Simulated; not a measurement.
## HfTe2 under changes of volume

One of the cells (32.358 Å³/atom); the others are scaled copies at fixed shape and fractional positions:

```
Hf Te
1.0
     3.99240    0.00000    0.00000
    -1.99620    3.45752    0.00000
     0.00000    0.00000    7.03236
Hf Te
1 2
Cartesian
  0.0000 0.0000 0.0000
  1.9962 1.1525 5.2933
  0.0000 2.3050 1.7391
```

The cell is a database's computed one.

| Property | Result |
| --- | --- |
| Program | unnamed code |
| Functional | PBEsol |
| Potentials or basis | all-electron LAPW, scalar-relativistic |
| Cutoff | 226 eV (chosen from the basis error) |
| Basis error allowed | 0.002 eV/atom |
| k mesh | 8 × 8 × 4 |
| Occupations | fermi-dirac, width 0.05 eV |
| Spin | no spin polarisation |

| volume (Å³/atom) | energy over the lowest point (meV/atom) | pressure (GPa) | largest force (eV/Å) |
| --- | --- | --- | --- |
| 30.416 | 4.73 | 1.9 | 0.672 |
| 31.063 | 0.00 | 0.5 | 0.428 |
| 31.711 | 0.75 | -0.8 | 0.202 |
| 32.358 | ? | ? | ? |
| 33.005 | 16.67 | -3.0 | 0.204 |
| 33.652 | 30.89 | -4.0 | 0.387 |
| 34.299 | 48.75 | -4.8 | 0.558 |

**Question.** What does the run at 32.358 Å³/atom give?

**Answer.** Energy over the lowest point 6.46 meV/atom; pressure -2.0 GPa; largest force 0.008 eV/Å.

Worked out: A Birch-Murnaghan fit of order 3 (a polynomial in V^(-2/3)) to the other rows has its minimum at 31.29 Å³/atom with B0 = V·E''(V) = 63 GPa and B' = 4.0 at fixed shape and positions, which overstates the stiffness. It gives 6.48 meV/atom at 32.358 Å³/atom, against the run's 6.46, and -dE/dV = -2.0 GPa, against -2.0.

Energies are extrapolated to zero smearing.

Caveats: this functional lacks dispersion, which binds the layers, so the pressure and a relaxed spacing across them are unreliable.

Timing: 7 timed runs behind this (PBEsol single point; inputs of 3 atoms) needed 17 to 20 s of wall time each (median 18 s), on 2 threads of Arm Neoverse V1. Launch command: `dft run input.yaml --threads 2 --pin off --max-ram 6144MiB --backend cpu --events-out ev --progress --plain --runs-dir out`. The hosts were shared, and the program was a development build.
